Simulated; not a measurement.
## Ca2CuO3

**The experiment.** The Crystallography Open Database holds a cell as deposited of orthorhombic Ca2CuO3 (space group Immm), temperature not stated (1970, doi:10.1002/zaac.19713790303): axes, shortest first, 3.259, 3.779, 12.239 Å, 12.56 Å³/atom.

Method: PBE, scalar-relativistic; collinear spin; PAW, 420 eV, Γ-centred 12×12×12 mesh, 0.05 eV Gaussian smearing. The datasets are the program's generated set soft_2.

```
CELL_PARAMETERS angstrom
-1.64492 1.91519 6.08572
1.64492 -1.91519 6.08572
1.64492 1.91519 -6.08572
ATOMIC_POSITIONS crystal
Ca 0.85090 0.35090 0.50000
Ca 0.14910 0.64910 0.50000
Cu 0.50000 0.00000 0.50000
O 0.66061 0.16061 0.50000
O 0.33939 0.83939 0.50000
O 0.00000 0.00000 0.00000
```

The chain of runs began from a cell as deposited in COD, expanded in volume.

Magnetic state: non-magnetic, site spin moments none.

The cell above was scaled in volume, and shape and atoms were relaxed at each volume within its symmetry. Energies are counted from the cell above.

Cell and atoms are those of this level's equilibrium.

```tsv
V (Å³/atom)	ΔE (meV/atom)	P from the stress (GPa)
12.270	7.27	4.74
12.526	1.75	2.25
12.781	0.00	0.00
13.037	1.65	-2.03
13.293	6.33	-3.84
```

Problem. Do the energies and the pressures agree? Compare −ΔE/ΔV between neighbouring points (1 meV/Å³ = 0.1602 GPa) with the mean of their pressures.

Solution. 
```
interval (Å³/atom)  −ΔE/ΔV (GPa)  mean P (GPa)
    12.27 to 12.53           3.5           3.5
    12.53 to 12.78           1.1           1.1
    12.78 to 13.04          -1.0          -1.0
    13.04 to 13.29          -2.9          -2.9
```
They differ by 0.03 GPa at most.

Problem. What do the two routes give for V0, B0 and B0′?

Solution. A third-order Birch–Murnaghan fit of the energies: V0 = 12.78 Å³/atom, B0 = 106 GPa, B0′ = 4.4. A polynomial of P in ln V, with B = −dP/d ln V at P = 0: V0 = 12.78 Å³/atom, B0 = 107 GPa, B0′ = 4.3.

B0·V0 = 106.1 GPa × 12.78 Å³ = 8.47 eV/atom sets the scale: near the minimum ΔE ≈ ½ B0 V0 x², with x = V/V0 − 1, and a pressure of 1.1 GPa squeezes the volume by about 1 %. At the ends of the curve: x = −4.0 % predicts 6.8 meV/atom and the run gives 7.3; x = +4.0 % predicts 6.8 meV/atom and the run gives 6.3. Compression costs more and expansion less than the parabola says, since the crystal stiffens as it shrinks; B0′ measures that.

**Against experiment.** PBE gives 3.290, 3.830, 12.171 Å and 12.78 Å³/atom, +1.8 % in volume (+0.6 % in length) from the database's cell. The axes miss by +0.9 %, +1.4 %, −0.6 %, so errors cancel in the volume. PBE usually overestimates volumes by a few per cent. The static lattice also lacks zero-point motion and thermal expansion, roughly 0.9 to 2.3 % in volume at 300 K (room temperature assumed) by Grüneisen's rule, γ·3k_BT/(B0·V0) with γ of 1 to 2.5, so its own overestimate is larger than the figure.

The starting moments died out; a magnetic state reached from other starts isn't excluded. No antiparallel order was tried, and in such compounds it can hold moments and open a gap where a parallel start collapses. The run is a metal.

The energy and stress routes agree on a fairly stiff lattice, as expected for an ionic framework braced by covalent Cu–O bonds. It stiffens on compression because short-range overlap repulsion grows faster than the electrostatic attraction. The largest axial error, +1.4 %, lies along the straight Cu–O–Cu chains, where the repeat length directly tracks the σ bond. This suggests that the bond is somewhat too weak in this calculation, through the functional, the missing moments or both.

The metallic result contradicts the well-known character of Ca2CuO3, a charge-transfer insulator with antiferromagnetic spin-half chains. Formally, Cu(II) is d⁹, with its hole in an orbital of x²−y² type, σ-antibonding with oxygen. The primitive cell holds one Cu and an odd number of electrons, so without spin polarisation a band must stay half-filled. The metallicity therefore follows from the imposed periodicity and the absent moments, and is no evidence of itinerant carriers in the real compound. Nor does the bulk modulus show how compressibility divides between the chain and transverse directions.

Time and hardware: 5 of the runs behind this (inputs of 6 atoms) took 1.8 to 3.2 min of wall time each (median 2.1 min), on 4 threads of Arm Neoverse V2. Launch command: `dft run input.yaml --threads 4 --pin off --max-ram 7168MiB --backend cpu --events-out ev --progress --plain --runs-dir out`. The hosts were shared, and the program was a development build.
